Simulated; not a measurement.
# Nb₃B₂: start and end of a relaxation

The cell of Nb₃B₂ is invented: random cell by space group and Wyckoff sites (I4/mmm, No. 139). The dimensions are guesses.

POSCAR.start

```
Nb B
1.0
    -2.31752    2.31752    3.57129
     2.31752   -2.31752    3.57129
     2.31752    2.31752   -3.57129
Nb B
3 2
Cartesian
  0.0000 0.0000 0.0000
  0.0000 0.0000 2.1311
  0.0000 0.0000 5.0114
  0.0000 2.3175 0.0000
  2.3175 0.0000 0.0000
```

Computed with an electronic-structure code, DFT PBE, scalar-relativistic, plane waves, PAW. Cutoff 420 eV, Gaussian smearing, Γ-centred meshes. Cell and atoms relax first on a coarse mesh and then on a finer one. In between, the cell is made exact in the group found at 0.06 Å. In metals the finer mesh still leaves noise of several meV/atom or more. The steps can't lower the symmetry of their start. No spin polarisation in the relaxation; trial moments died out in a coarse test.

POSCAR.end

```
Nb B
1.0
    -2.11547    2.11547    4.13981
     2.11547   -2.11547    4.13981
     2.11547    2.11547   -4.13981
Nb B
3 2
Direct
  0.00000 0.00000 0.00000
  0.34652 0.34652 0.00000
  0.65348 0.65348 0.00000
  0.50000 0.00000 0.50000
  0.00000 0.50000 0.50000
```

The symmetry stays I4/mmm (No. 139). The volume per atom shrinks by 3.4 %, from 15.3 to 14.8 Å³. The shortest distance goes from 2.13 Å (Nb–Nb) to 2.12 Å (Nb–B). The ratio c/a of the conventional cell changes by a factor of 1.27. The energy falls by about 0.90 eV/atom (the start's value is from the coarse mesh).

```
Volume per atom                             : 14.82 Å³
Density                                     : 6.73 g/cm³
Energy over the elements                    : +0.20 eV/atom
Gap on the 12×12×12 mesh of the 5-atom cell : 0 eV (a metal)
```

The zero of energy is the elements' standard structures at the same level; no fitted shifts are applied. The separate elements lie lower, so it is unstable against them.

The last run used Gaussian smearing of 0.10 eV. A structure relaxed within its symmetry needn't be a true minimum. In all, the 3 runs took 61 s on 1 thread of Intel(R) Xeon(R) 6975P-C (Granite Rapids), with other jobs on the host. Another cell of Nb3B2 relaxed alike, in P4/mbm (a Materials Project cell), lies 0.86 eV/atom lower, so this cell isn't the stable form at this level.
